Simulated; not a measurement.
CaF3:

```xyz
4
Lattice="-1.8994 1.8994 3.2227 1.8994 -1.8994 3.2227 1.8994 1.8994 -3.2227" Properties=species:S:1:pos:R:3 pbc="T T T"
Ca    0.0000    0.0000    0.0000
F     0.0000    0.0000    3.2227
F     1.8994    0.0000    1.6113
F     0.0000    1.8994    1.6113
```

The cell comes from a database or a generator and needn't be the stable form of this composition.

Base run:

| Property | Result |
| --- | --- |
| Program | unnamed code |
| Functional | PBEsol |
| Potentials or basis | built-in PAW |
| Cutoff | 420 eV |
| Density cutoff | 1680 eV |
| k mesh | 10 × 10 × 10 |
| Occupations | fermi-dirac, width 0.05 eV |
| Spin | no spin polarisation |

Its results: band gap on the k mesh none (metal or under the smearing width); pressure -3.6 GPa.

Task: The run is repeated on the same cell with these changes: functional from PBEsol to LDA. What comes out?

Result: Band gap on the k mesh none (metal or under the smearing width); pressure -9.0 GPa.

LDA binds more tightly than PBEsol, so the same cell stands under less pressure.

Caveats: an odd number of electrons without spin polarisation forces a metal; a magnetic or distorted state may lie lower; the PAW data sets come from PBE, with cores solved anew for the run's functional, which leaves a small shift of forces and pressure.

Not every run made on this cell is shown here.

Wall times with 4 atoms in the input: PBEsol single point, 5.1 s on one thread of Intel Xeon at 2.3 GHz; LDA band structure, 7 s on 2 threads of Arm Neoverse V2. Launch command of the longer: `dft run input.yaml --threads 2 --pin off --max-ram 5632MiB --backend cpu --events-out ev --progress --plain --runs-dir out`. Each time covers all that its run computed. The hosts were shared, and the program was a development build.
